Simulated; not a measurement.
EuO: the effect of functional

Crystal: EuO.

```
CELL_PARAMETERS angstrom
0.00000 2.60580 2.60580
2.60580 0.00000 2.60580
2.60580 2.60580 0.00000
ATOMIC_POSITIONS crystal
Eu 0.00000 0.00000 0.00000
O 0.50000 0.50000 0.50000
```

The cell isn't the ideal one: volume scaled by 1.04.

Alike in all runs:

```yaml
Program: an electronic-structure code
Task: single point
Potentials_or_basis: all-electron LAPW, scalar-relativistic
Cutoff: 283 eV (chosen from the basis error)
Basis_error_allowed: 0.001 eV/atom
k_mesh: 9 × 9 × 9
Occupations: fermi-dirac, width 0.05 eV
Spin: collinear spin, ferromagnetic start
Starting_moments: "[7.0, 0.0] μB"
```

```tsv
functional	pressure (GPa)	moment (μB)
LDA	-14.9	6.95
PBEsol	?	?
r2SCAN	-8.0	7.00
```

Task: What does the run with functional PBEsol give?

Result: Pressure -11.3 GPa; moment 6.98 μB.

Caveats: an open f shell can end in a state above the lowest; a cell with one magnetic atom can't hold antiferromagnetic order, which such compounds often take.

Wall times with 2 atoms in the input: LDA single point, 5.8 s; PBEsol single point, 6.4 s; r2SCAN single point, 11 s. They ran on 2 threads of AMD EPYC 9R45 (Zen 5). Each time covers all that its run computed. The hosts were shared, and the program was a development build.
